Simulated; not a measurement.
# Ba2N: response to strain, part 2 of 2

Aim: deform Ba2N (equal xx and yy strain of -1 %) and compute stress, forces and field gradients with LAPW, PAW and all-electron datasets made for the crystal.

DFT LDA; a database cell (COD). «Crystal datasets» are all-electron PAW datasets made for this crystal. Earlier steps stand in the parts before.

### 5 All-electron PAW on datasets made for the crystal

File input.yaml:

```yaml
crystal:
  lattice:
    - [1.9754451038, 1.1405237625, 7.35967]
    - [-1.9754451038, 1.1405237625, 7.35967]
    - [0.0, -2.2810475248, 7.35967]
  atoms:
    - { symbol: Ba, position: [0.2669, 0.2669, 0.2669] }
    - { symbol: Ba, position: [0.7331, 0.7331, 0.7331] }
    - { symbol: "N", position: [0.0, 0.0, 0.0] }
kpoints:
  mp_grid: { grid: [9, 9, 9] }
scf:
  occupations: { method: fermi_dirac, width: 0.02 }
hamiltonian:
  xc: lda
  pseudopotentials: { kind: all_electron, datasets: crystal }
output:
  forces: true
  stress: true
  eigenvalues: true
  efg: { contact_densities: true }
```

On the command line:

```bash
dft run input.yaml --threads 1 --pin off --max-ram 4096MiB --backend cpu --events-out ev --progress --plain --runs-dir out
```

Output:

```text
basis.fft_grid_basis auto: the FFT boxes are laid along the combinations [[1, 0, -1], [0, 1, -1], [0, 0, 1]] of the cell's own vectors, 3.951, 3.951 and 7.705 Å long. The dense box has 24×24×45 points. Along the cell's own vectors, as sized, it would have 45×45×45, 3.52 times as many. Of the 12 symmetry operations that the crystal satisfies within crystal.symmetry.tolerance (time reversal apart; of a slab, those that keep its plane) the dense box along the cell's own vectors carries 12, and the one as laid loses 8 of those. basis.fft_grid_basis: typed keeps the cell's own vectors: state it where this run's energies or levels are differenced outside the engine with another run's, or held beside a run that keeps those vectors.
hamiltonian.pseudopotentials.datasets: crystal makes datasets for this crystal and solves the spheres of its atoms anew in each pass: cutoff 260.0 eV, the density's 1040.0 eV; for an error of 0.50 meV an atom under PBE, 1.5 meV for the cell; an energy difference from a run of another recipe may be off by several times the error for the cell, under r2SCAN by more, where some 0.1 meV an atom stays at smaller errors; N in spheres of 1.334 Å, 5 of its electrons in bands; Ba in spheres of 1.376 Å, 10 of its electrons in bands
Ba: output.efg is read without spin–orbit coupling, which moves field gradients at and beside such atoms by some per cent and up to a factor of two; PAW files take it under magnetization.noncollinear and magnetization.spin_orbit
Engine: dft
Pseudopotentials: kind: all_electron
Pseudopotential: Ba, paw, valence charge 10, recommended cutoff 260 eV (normal), Koelling and Harmon's equation, gaussian nucleus
Pseudopotential: N, paw, valence charge 5, recommended cutoff 260 eV (normal), Koelling and Harmon's equation, gaussian nucleus
Functional definition: SPW92
  exchange = slater_x
  correlation = pw_c
Crystal: 3 atoms, lattice volume = 99.490 Å³
Basis set: ecut = 260 eV, 961 PW (Γ), FFT grids on a1−a3, a2−a3, a3
Bands: 17, of which v1, the nominal top of the filled ones, is band 13 counted from 1 (12 counted from 0)
Symmetry: 12 space group operations
Space group: R-3m (ITA 166), of the structure as read, at distance tolerance 4.6e-5 Å
k-points: 85 of 729
Non-local potential: Ba, projectors of the file, l = 0: 2, l = 1: 2, l = 2: 2, l = 3: 2
Non-local potential: N, projectors of the file, l = 0: 2, l = 1: 2
PAW form: soft (Blöchl's): semilocal exchange-correlation on the pseudo side does not see the compensation charge
PAW one-centre angular grid: Ba, 194 points (default); XC on its mesh's 1851 points in the sphere
PAW one-centre angular grid: N, 110 points (default); XC on its mesh's 2053 points in the sphere
Initial density: superposition of atomic densities (neutral atoms: chi_scale 0, normalization atom)
Initial wavefunctions: pseudopotential atomic-orbital guess
Functional: x = slater, c = lda
iter 1 solved again at ethr=1.00e-1 eV; its pass at ethr=1.00e-1 eV (dr2=2.78e1 eV) is discarded
SCF iter   1: F=—  HF=-443892.744768 eV  |F-HF|=—  |Δ(HF+E_count)|=         —  Δρ=1.02e-1  dr2=2.85e1  ethr=1.00e-1  ⟨swp⟩=2.0  Hψ=8239  notcnv=0
preconditioner: auto → Kerker (q_TF=auto, 2.167 Å⁻¹)  [metal: Δε(μ)=0.010 eV  Ē_g=11.851 eV  σ=0.020 eV  W_gap=0.12  n_scr=22 (ndim 8)  ℏωp=16.2 eV  f_vac=0.000  D(μ)=3.10/eV (n_scr^D=28)]
SCF iter   2: F=—  HF=-443888.189785 eV  |F-HF|=—  |Δ(HF+E_count)|=    4.55e0  Δρ=3.66e-2  dr2=5.49e0  ethr=1.00e-1  ⟨swp⟩=3.1  Hψ=3297  notcnv=0  defer=3
SCF iter   3: F=—  HF=-443887.399352 eV  |F-HF|=—  |Δ(HF+E_count)|=   7.90e-1  Δρ=2.14e-2  dr2=3.33e0  ethr=2.20e-2  ⟨swp⟩=3.2  Hψ=3094  notcnv=0  defer=23
iter 4 solved again at ethr=7.99e-4 eV; its pass at ethr=1.33e-2 eV (dr2=2.00e-1 eV) is discarded
SCF iter   4: F=—  HF=-443886.771993 eV  |F-HF|=—  |Δ(HF+E_count)|=   6.27e-1  Δρ=1.24e-2  dr2=2.00e-1  ethr=7.99e-4  ⟨swp⟩=3.9  Hψ=7553  notcnv=0  defer=26
SCF iter   5: F=—  HF=-443886.758411 eV  |F-HF|=—  |Δ(HF+E_count)|=   1.36e-2  Δρ=4.19e-3  dr2=7.55e-2  ethr=7.99e-4  ⟨swp⟩=3.7  Hψ=3425  notcnv=0  defer=8
SCF iter   6: F=—  HF=-443886.748194 eV  |F-HF|=—  |Δ(HF+E_count)|=   1.02e-2  Δρ=2.23e-3  dr2=1.37e-2  ethr=3.02e-4  ⟨swp⟩=3.5  Hψ=3245  notcnv=0  defer=19
SCF iter   7: F=—  HF=-443886.747495 eV  |F-HF|=—  |Δ(HF+E_count)|=   6.98e-4  Δρ=3.23e-4  dr2=2.04e-4  ethr=5.50e-5  ⟨swp⟩=4.6  Hψ=3899  notcnv=0  defer=32
SCF iter   8: F=—  HF=-443886.747590 eV  |F-HF|=—  |Δ(HF+E_count)|=   9.45e-5  Δρ=2.45e-4  dr2=1.41e-4  ethr=8.14e-7  ⟨swp⟩=4.1  Hψ=4781  notcnv=0  defer=8
SCF iter   9: F=—  HF=-443886.747568 eV  |F-HF|=—  |Δ(HF+E_count)|=   2.17e-5  Δρ=1.31e-4  dr2=3.86e-5  ethr=5.62e-7  ⟨swp⟩=2.1  Hψ=2547  notcnv=0  defer=8
SCF iter  10: F=—  HF=-443886.747563 eV  |F-HF|=—  |Δ(HF+E_count)|=   4.70e-6  Δρ=2.19e-5  dr2=5.38e-7  ethr=1.54e-7  ⟨swp⟩=3.2  Hψ=2819  notcnv=0  defer=7
SCF iter  11: F=—  HF=-443886.747564 eV  |F-HF|=—  |Δ(HF+E_count)|=   1.79e-7  Δρ=7.26e-6  dr2=1.17e-7  ethr=2.15e-9  ⟨swp⟩=4.2  Hψ=4108  notcnv=0  defer=6
SCF iter  12: F=—  HF=-443886.747564 eV  |F-HF|=—  |Δ(HF+E_count)|=   1.31e-8  Δρ=3.42e-6  dr2=2.12e-8  ethr=4.70e-10  ⟨swp⟩=2.6  Hψ=2603  notcnv=0  defer=6
SCF iter  13: F=-443886.747576 eV  HF=-443886.747576 eV  |F-HF|=3.96e-9  |Δ(HF+E_count)|=   1.19e-5  Δρ=8.75e-6  dr2=1.82e-8  ethr=8.47e-11  ⟨swp⟩=4.5  Hψ=4771  notcnv=0  defer=5
SCF 1 converged in 13 iterations: F = -443886.747576 eV  dr2 = 1.82e-8
  Residual-converged pass: ⟨swp⟩=4.2  Hψ=3871  notcnv=0  max |occ|·‖R‖ = 6.4e-6 eV (tolerance 6.5e-6 eV)  dr2=1.85e-8  dr2_onsite=7.12e-9  max |Δocc| = 8.5e-10
SCF converged after 13 iterations
Free energy (F): -443886.747576 eV
Harris-Foulkes:  -443886.747576 eV  (|F-HF|=3.96e-9)
Internal energy: -443886.744654 eV  (E = F + TS)
E sigma→0 (E₀):  -443886.746115 eV
Entropy (-TS):   -0.002921 eV (-0.974 meV/atom)
Past the cutoff: the bands carry plane waves up to 1.75 times it, of which those up to 1.5 times it add -0.000100 eV an atom, each by itself; the spheres take 0.000052 eV an atom off the energy for waves past 1.75 times it
By the cutoff:   a pressure is off by up to 0.004 GPa (1.2 times the spheres' own share and the shells' term, over an atom's volume, and 0.004 GPa: a bound that held against runs at twice the plane waves)
Past the cutoffs: a stress includes 0.0004 GPa for waves and charges beyond them, in addition to the slope of what the spheres take
In the spheres:  the bands' charges fall short by 1.5e-6 e at most (sound up to 1e-3)
Fermi energy:    10.426844 eV
--- Per-component energies (eV) ---
  The terms above E_closure are by the made datasets' own strengths, without shells solved beside the bands.
--- Forces (eV/Å), atoms counted from 1 ---
  atom   1  Ba     0.00000000     0.00000000     0.14739221
  atom   2  Ba     0.00000000    -0.00000000    -0.14739221
  atom   3  N     -0.00000000     0.00000000     0.00000000
  max |Σ_I F_I| component: 1.58e-30 eV/Å
--- Stress (GPa, compression-positive) ---
       -1.659485       0.000000       0.000000
        0.000000      -1.659485       0.000000
        0.000000       0.000000      -0.634343
  P = ⅓ Tr σ = -1.3178 GPa (-13.178 kbar)
--- PAW observables at the nuclei: V_zz in 10²¹ V/m², potentials from the cell's mean, atoms counted from 1 ---
  atom   1  Ba V_zz =    -6.505704   η = 0.0000   by run symmetry: allowed
            electrostatic potential = -9618.136736 V   contact ρ = 2057108.548287 e/Å³
  atom   2  Ba V_zz =    -6.505704   η = 0.0000   by run symmetry: allowed
            electrostatic potential = -9618.136736 V   contact ρ = 2057108.548287 e/Å³
  atom   3  N  V_zz =    +0.220237   η = 0.0000   by run symmetry: allowed
            electrostatic potential = -514.704772 V   contact ρ = 1394.053204 e/Å³
--- Band table (eV; the first three rows and the last of 85) ---
  k-point 0: bands = ["-17.6813", "-17.4780", "-4.2215", "-2.3455", "-2.3455", "-2.2819", "-2.2156", "-2.2156", "-0.4599", "7.4695", "8.3013", "8.3013", "8.9378", "12.0951", "12.3500"]
  k-point 1: bands = ["-17.6599", "-17.4676", "-4.1975", "-2.5626", "-2.4038", "-2.3913", "-2.2521", "-2.2249", "-0.3716", "7.6892", "8.0765", "8.3679", "9.4169", "11.8544", "12.2811"]
  k-point 2: bands = ["-17.6036", "-17.4427", "-4.1798", "-2.9800", "-2.6724", "-2.5286", "-2.2722", "-2.2675", "-0.2969", "7.8741", "8.3508", "8.5116", "9.9448", "11.2748", "12.2508"]
  k-point 84: bands = ["-17.6551", "-17.4728", "-4.1480", "-2.5932", "-2.4026", "-2.3933", "-2.3201", "-2.2262", "-0.3273", "7.6117", "8.2622", "8.3707", "9.7401", "11.2038", "11.8332"]
```

Run time: 23 s. Hardware: 1 thread of Arm Neoverse V2, shared host; peak memory 0.75 GiB.

This run gives: pressure -1.32 GPa; no gap; largest force 0.147 eV/Å; Vzz Ba1 -6.51 (η = 0.00), N3 0.22 (η = 0.00) (10²¹ V/m²).

### 6 Side by side

Stress (GPa, compression positive):

| method | xx | yy | zz | yz | xz | xy |
| --- | --- | --- | --- | --- | --- | --- |
| LAPW | -1.66 | -1.66 | -0.63 | 0.00 | 0.00 | 0.00 |
| PAW | -1.66 | -1.66 | -0.64 | 0.00 | 0.00 | 0.00 |
| crystal datasets | -1.66 | -1.66 | -0.63 | 0.00 | 0.00 | 0.00 |

Forces (eV/Å):

| atom | LAPW x | LAPW y | LAPW z | PAW x | PAW y | PAW z | crystal datasets x | crystal datasets y | crystal datasets z |
| --- | --- | --- | --- | --- | --- | --- | --- | --- | --- |
| Ba1 | 0.000 | 0.000 | 0.147 | 0.000 | 0.000 | 0.149 | 0.000 | 0.000 | 0.147 |
| Ba2 | 0.000 | 0.000 | -0.147 | 0.000 | 0.000 | -0.149 | 0.000 | 0.000 | -0.147 |
| N3 | 0.000 | 0.000 | 0.000 | 0.000 | 0.000 | 0.000 | 0.000 | 0.000 | 0.000 |

```
          method  pressure (GPa)  largest force (eV/Å)  Vzz Ba1 (10²¹ V/m²)  Vzz N3 (10²¹ V/m²)  SCF cycles, all passes
            LAPW           -1.31                 0.147                    –                   –                      12
             PAW           -1.32                 0.149                -6.42                0.22                       8
crystal datasets           -1.32                 0.147                -6.51                0.22                      13
```

### 7 Outcome

This closing draws on all 2 parts.

```
                                 quantity                                              value
                                 pressure  LAPW -1.31, PAW -1.32, crystal datasets -1.32 GPa
largest shear or deviatoric stress (LAPW)                                           0.68 GPa
```

What this shows: The largest part of the stress beyond the pressure is 0.68 GPa in size, in the zz component; the atoms are carried along and not relaxed. No run of the undeformed cell stands beside it, so the pressure holds what the given cell had before the change. Crystal datasets: stress within 0.01 GPa of LAPW, forces within 1 meV/Å. Spin-orbit coupling is left out, though the cell holds Ba; in elements this heavy it can shift bands and gaps by tenths of an eV.
